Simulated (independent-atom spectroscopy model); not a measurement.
**Electron backscattering and penetration of Sr₄LiB₃N₆**

Material: Sr₄LiB₃N₆, density 3.797 g/cm³ (from a cell in the Crystallography Open Database). Simulated by single-scattering Monte Carlo in a thick homogeneous target (6000 tracks per energy, so values carry statistical noise): Dirac partial-wave elastic cross sections of free atoms and continuous slowing down by the Joy-Luo formula, without straggling or secondary electrons. Tracks are followed down to 3 % of the beam energy or 100 eV, whichever is larger.

Beam tilt 70° from the normal.

```
beam (keV)  backscatter coefficient  mean exit energy / beam energy  depth holding 99 % of tracks (nm)  median deposition depth (nm)  radius holding 90 % of exits (nm)
         2                     0.52                            0.74                                 52                            11                                 37
        30                     0.59                            0.82                               4200                          1000                               2600
        50                     0.58                            0.82                               9700                          2500                               6100
```

Run: 1.2 s of CPU time on 1 thread of Intel(R) Xeon(R) Processor @ 2.60GHz (shared host), peak memory 0.87 GiB.
